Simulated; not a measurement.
# Straining SnPt

Computed with an electronic-structure code, DFT PBEsol, scalar-relativistic, plane waves, PAW. (420 eV cutoff, 12×12×10 k-mesh, Gaussian smearing of 0.10 eV, no spin polarisation)

Starting point, cell and atoms relaxed:

```yaml
crystal:
  lattice:
    - [4.12410, 0.00000, 0.00000]
    - [-2.06205, 3.57157, 0.00000]
    - [0.00000, 0.00000, 5.43921]
  atoms:
    - { symbol: Sn, position: [0.33333, 0.66667, 0.25000] }
    - { symbol: Sn, position: [0.66667, 0.33333, 0.75000] }
    - { symbol: Pt, position: [0.00000, 0.00000, 0.00000] }
    - { symbol: Pt, position: [0.00000, 0.00000, 0.50000] }
```

Deformation: biaxial strain in the a-b plane, with the length and tilt of c and the atoms relaxed, all within the symmetry that the strain leaves. Energies are extrapolated to zero smearing.

Spin–orbit coupling is left out, which can shift energies with elements as heavy as these.

```csv
strain (%),ΔE (meV/atom),a (Å),b (Å),c (Å)
-3.0,31.1,4.000,4.000,5.561
-2.0,13.8,4.042,4.042,5.515
-1.0,3.4,4.083,4.083,5.475
+0.0,0.0,4.124,4.124,5.439
+1.0,3.3,4.165,4.165,5.410
+2.0,13.1,4.207,4.207,5.384
+3.0,28.8,4.248,4.248,5.359
```

Task: What stiffness (1/V) d²E/dε² at zero strain does a cubic fit over all points give?

Result: A cubic fit gives (1/V) d²E/dε² = 532 GPa at zero strain (twice the biaxial modulus).

Task: How does the free axis c answer a small strain?

Result: Between the innermost points its strain is -0.59 times the applied one.

Wall times with 4 atoms in the input, where recorded: PBEsol single point, 16 s; PBEsol cell relaxation (6 runs), 72 to 97 s each. They ran on one thread of Arm Neoverse V1. Launch command: `dft run input.yaml --threads 1 --pin off --max-ram 2560MiB --backend cpu --events-out ev --progress --plain --runs-dir out`. Each time covers all that its run computed. The hosts were shared with other jobs. The program was a development build.
